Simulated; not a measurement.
**Ti: changes ranked by their effect on the pressure**

```
CELL_PARAMETERS angstrom
-1.62582 1.62582 1.62582
1.62582 -1.62582 1.62582
1.62582 1.62582 -1.62582
ATOMIC_POSITIONS crystal
Ti 0.00000 0.00000 0.00000
```

Structure from Materials Project entry mp-73 (possibly hypothetical), not relaxed further.

These are results of DFT, r2SCAN, all-electron LAPW, scalar-relativistic, not measurements.

Settings: a Γ-centred 18×18×18 k mesh, Fermi–Dirac smearing of 0.05 eV, basis error target 1 meV/atom, no spin polarisation.

In this reference run the pressure is 0.1 GPa (positive in compression). Each change below is made alone, on the same k mesh, with fractional coordinates held unless an atom is moved; x, y and z are the Cartesian axes.

Q: Order the changes by the shift of the pressure, most negative first.
A. functional pbe
B. volume scaled by 0.98
C. functional pbesol
D. z strained by +1 % at fixed volume
E. functional lda
F. volume scaled by 1.02

A: E (-8.5 GPa), C (-4.2 GPa), F (-2.1 GPa), D (0.0 GPa), A (+0.3 GPa), B (+2.3 GPa).

Cost: 7 timed runs behind this took 4.9 to 18 s of wall time each (median 7.8 s), on one thread of Arm Neoverse V2 or Intel Xeon 6975P-C (Granite Rapids). The hosts were shared with other jobs. The program was a development build.
